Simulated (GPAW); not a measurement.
The system is MoS2.

```
Mo S
1.0
     3.22746    0.00000    0.00000
    -1.61373    2.79507    0.00000
     0.00000    0.00000    6.31247
Mo S
1 2
Direct
  0.00000 0.00000 0.50000
  0.66667 0.33333 0.74468
  0.33333 0.66667 0.25532
```

Measurements of this composition are mostly on another form, of space group No. 194.

* Program: GPAW 26.7.0
* Task: relaxation of cell and atoms
* Functional: BLYP
* Potentials or basis: PAW data sets generated in the run's folder for this functional
* Cutoff: 600 eV
* Basis: pw
* k mesh: 9 × 9 × 4
* Occupations: fermi-dirac, width 0.05 eV
* Spin: no spin polarisation

At the start: pressure 7.2 GPa; volume 18.98 Å³/atom.

Q: How do energy, volume and symmetry change on relaxing?

A: Over 19 steps the energy falls by 39.3 meV/atom and the volume is 26.20 Å³/atom (+38.0 %); space group P-3m1 (No. 164, to 0.05 Å).

The path:
```tsv
step	energy change (eV)	largest force (eV/Å)	pressure (GPa)	volume (Å³)
1	0.0000	0.5939	7.21	56.94
2	-0.0340	0.2740	4.80	57.64
3	-0.0599	0.2044	1.09	58.97
4	-0.0629	0.2437	0.61	59.28
5	-0.0726	0.2671	-0.50	60.45
6	-0.0774	0.1801	-0.56	61.13
7	-0.0794	0.0626	-0.14	61.38
8	-0.0798	0.0188	0.12	61.37
9	-0.0803	0.0192	0.37	61.36
10	-0.0817	0.0734	0.74	61.44
11	-0.0848	0.1371	1.17	61.83
12	-0.0905	0.1801	1.45	62.85
13	-0.0986	0.1514	1.26	64.77
14	-0.1060	0.0670	0.64	67.34
15	-0.1104	0.0183	0.19	70.08
16	-0.1134	0.0147	0.07	72.82
17	-0.1160	0.0286	0.13	75.93
18	-0.1174	0.0152	0.08	77.85
19	-0.1179	0.0003	0.02	78.60
```

Final structure:
```xyz
3
Lattice="3.3046 0.0000 0.0000 -1.6523 2.8618 0.0000 0.0000 0.0000 8.3117" Properties=species:S:1:pos:R:3 pbc="T T T"
Mo    0.0000    0.0000    4.1559
S     1.6523    0.9539    5.7109
S     0.0000    1.9079    2.6008
```

Caveat: the real-space grid changes only in steps as the cell moves; the volume moved by over 15 % at a fixed basis, so the end points are rough; this functional lacks dispersion, which binds the layers, so the pressure and a relaxed spacing across them are unreliable, and here the layers came unbound.

Cost: the BLYP cell relaxation behind this (3 atoms in its input) took 12 min of wall time on one thread of Arm Neoverse V1. The host was shared, so the time is rough.
